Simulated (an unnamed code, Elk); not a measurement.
# Core holes on Pt in PtSe2

```yaml
crystal:
  lattice:
    - [3.72400, 0.00000, 0.00000]
    - [-1.86200, 3.22508, 0.00000]
    - [0.00000, 0.00000, 5.06200]
  atoms:
    - { symbol: Pt, position: [0.00000, 0.00000, 0.00000] }
    - { symbol: Se, position: [0.33333, 0.66667, 0.25000] }
    - { symbol: Se, position: [0.66667, 0.33333, 0.75000] }
```

The cell is entry 9009117 of the Crystallography Open Database, unrelaxed; the entry departs somewhat from later or room-temperature determinations.

Level of theory: DFT with PBE, scalar-relativistic, in Elk 11.2.3 (with local patches); a Γ-centred 8×8×5 k mesh, Fermi–Dirac smearing of 0.082 eV, R·Kmax = 7, lmax = 8, sphere radii Pt 2.41, Se 2.06 bohr, no spin polarisation. all-electron APW+lo with Dirac cores.

Spin–orbit coupling is left out of the bands (the Dirac cores keep it), which matters for the heavy atoms. Elk's basis wasn't converged run by run.

Part or all of an electron is taken from a core state of atom 1 (Pt) and put into the lowest empty bands, so the cell stays neutral. The hole repeats at 3.7 Å and is shared by both spins, which makes its energy higher than that of a spin-polarised hole, most of all for deep s shells.

PAW puts the pressure of this cell at 7.31 GPa.

| hole | ground-state level below the Fermi level (eV) | ΔE per electron (eV) | level below the new Fermi level (eV) | valence charge drawn into the sphere (e) |
| --- | --- | --- | --- | --- |
| 0.50 in 4f7/2 | 66.64 | 69.48 | ? | ? |
| 1.00 in 4f7/2 | 66.64 | 72.38 | 78.43 | 1.002 |

(1) Fill in "valence charge drawn into the sphere (e)" for the row "0.50 in 4f7/2".

(2) What belongs in the row "0.50 in 4f7/2", column "level below the new Fermi level (eV)"?

(3) Which two entries should agree by Slater's transition-state argument, and do they?

(4) What does the unnamed code give on PAW files with a hole dataset, in the same cell and mesh (cutoff 420 eV, files made under PBE, valence without spin)?

## Answers

(1) 0.515.

(2) 72.33.

(3) The level at half a hole and the energy of the whole hole: 72.33 against 72.38 eV, a difference of -0.05 eV. The whole hole costs 5.7 eV more than the depth of the ground-state level.

(4) 4f 73.32 eV. For p, d and f shells these are weighted means of the spin–orbit lines, which lie above the line of higher j. The two programs treat the hole's spin and the core's relativity in different ways, so their absolute values needn't agree.

Wall time with 3 atoms in the input: unnamed code, 6 s, on one thread of Intel Xeon Platinum 8488C (Sapphire Rapids). The hosts were shared with other jobs. The unnamed code was a development build.
